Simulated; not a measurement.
# MgO2: start and end of a relaxation

Recipe of this trial structure of MgO2: random cell by space group and Wyckoff sites (P4/nmm, No. 129). Its size is a rough estimate.

POSCAR.start

```
Mg O
1.0
     3.40706    0.00000    0.00000
     0.00000    3.40706    0.00000
     0.00000    0.00000    6.63631
Mg O
2 4
Direct
  0.50000 0.00000 0.09546
  0.00000 0.50000 0.90454
  0.00000 0.00000 0.37839
  0.50000 0.50000 0.37839
  0.50000 0.50000 0.62161
  0.00000 0.00000 0.62161
```

Level of theory: DFT PBE, scalar-relativistic, plane waves, PAW. Cutoff 420 eV, Gaussian smearing, Γ-centred meshes. Cell and atoms relax first on a coarse mesh and then on a converged one. In between, the cell is made exact in the group found at 0.06 Å. The steps can't lower the symmetry of their start. No spin polarisation in the relaxation; trial moments died out in a coarse test.

POSCAR.end

```
Mg O
1.0
     4.05719    0.00000    0.00000
     0.00000    4.05719    0.00000
     0.00000    0.00000    4.95475
Mg O
2 4
Direct
  0.50000 0.00000 0.44766
  0.00000 0.50000 0.55234
  0.00000 0.00000 0.34255
  0.50000 0.50000 0.34255
  0.50000 0.50000 0.65745
  0.00000 0.00000 0.65745
```

The symmetry stays P4/nmm (No. 129). The volume per atom grows by 5.9 %, from 12.8 to 13.6 Å³. The shortest distance goes from 1.61 Å (O–O) to 1.56 Å (O–O). The ratio c/a of the conventional cell changes by a factor of 0.63. The energy falls by about 1.8 eV/atom (the start's value is from the coarse mesh). The end is written in a standard setting, so origin, axes and order of atoms can differ from the start's.

```yaml
Volume_per_atom: 13.6 Å³
Density: 2.3 g/cm³
Energy_over_the_elements: −1.350 eV/atom
Gap_on_the_8×8×6_mesh_of_the_6-atom_cell: 1.78 eV
```

Formation energies are uncorrected and refer to the elements' standard structures at the same level (O₂ as a molecule).

The last run used Gaussian smearing of 0.02 eV. Weakly bound directions are ill-defined at this level, which has no dispersion term. Symmetry constrained the relaxation, so the result can be a saddle point. In all, the 3 runs took 9.7 min on 1 thread of Intel(R) Xeon(R) Processor @ 2.50GHz (Skylake/Cascade Lake), on a shared host. Another cell of MgO2 relaxed alike, in Pa-3 (a Materials Project cell), lies 0.33 eV/atom lower, so this cell isn't the stable form at this level.
